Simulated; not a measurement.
Clean, relaxed (100) surface of InP, space group Fm-3m (No. 225) (top face towards +c; atoms held fixed, by place in the list: 1, 2, 3, 4, 5, 6, 7, 8):

```yaml
crystal:
  lattice:
    - [7.73375, 0.00000, 0.00000]
    - [0.00000, 7.73375, 0.00000]
    - [0.00000, 0.00000, 22.46858]
  atoms:
    - { symbol: In, position: [0.25000, 0.25000, 0.37831] }
    - { symbol: In, position: [0.25000, 0.75000, 0.37831] }
    - { symbol: In, position: [0.75000, 0.25000, 0.37831] }
    - { symbol: In, position: [0.75000, 0.75000, 0.37831] }
    - { symbol: P, position: [0.50000, 0.50000, 0.37831] }
    - { symbol: P, position: [0.50000, 0.00000, 0.37831] }
    - { symbol: P, position: [0.00000, 0.50000, 0.37831] }
    - { symbol: P, position: [0.00000, 0.00000, 0.37831] }
    - { symbol: In, position: [0.50000, 0.50000, 0.50124] }
    - { symbol: In, position: [0.50000, 0.00000, 0.50124] }
    - { symbol: In, position: [0.00000, 0.50000, 0.50124] }
    - { symbol: In, position: [0.00000, 0.00000, 0.50124] }
    - { symbol: P, position: [0.75000, 0.75000, 0.49883] }
    - { symbol: P, position: [0.75000, 0.25000, 0.49883] }
    - { symbol: P, position: [0.25000, 0.75000, 0.49883] }
    - { symbol: P, position: [0.25000, 0.25000, 0.49883] }
    - { symbol: In, position: [0.75000, 0.75000, 0.61788] }
    - { symbol: In, position: [0.75000, 0.25000, 0.61788] }
    - { symbol: In, position: [0.25000, 0.75000, 0.61788] }
    - { symbol: In, position: [0.25000, 0.25000, 0.61788] }
    - { symbol: P, position: [0.00000, 0.00000, 0.62488] }
    - { symbol: P, position: [0.00000, 0.50000, 0.62488] }
    - { symbol: P, position: [0.50000, 0.00000, 0.62488] }
    - { symbol: P, position: [0.50000, 0.50000, 0.62488] }
```

All numbers below come from DFT PBE+D3(BJ), scalar-relativistic, plane waves, PAW. Plane waves to 420 eV, a k mesh through Γ of 4×4×1 on the computed 24-atom cell and Gaussian smearing (0.10 eV); no spin polarisation. The cell repeats along c with a dipole correction in the vacuum.

E_ads counts from the clean slab and the free adsorbate (spin-polarised where it has unpaired electrons); negative means bound. With the adsorbate the cell is lengthened along c to keep the vacuum.

Problem. Li (atom) is put on the top face (one adsorbate per 59.8 Å²) at each of these sites and relaxed. Order them from strongest to weakest binding.
A. hollow (P-P) at (0.50, 0.25)
B. top (P) at (0.50, 0.50)

Solution. A (-2.89 eV), B (-2.31 eV).

Each end is the local minimum or symmetric point that its start leads to. The slab is only 5.5 Å thick, so the energies aren't converged with thickness.

The adsorbed runs have no spin polarisation, so weakly bound open-shell ends lie too high.

The reference crystal is the rock-salt form of InP, which isn't its usual structure.

Cost: 3 runs of about 42 core-minutes in all, on Arm Neoverse V2 (shared hosts).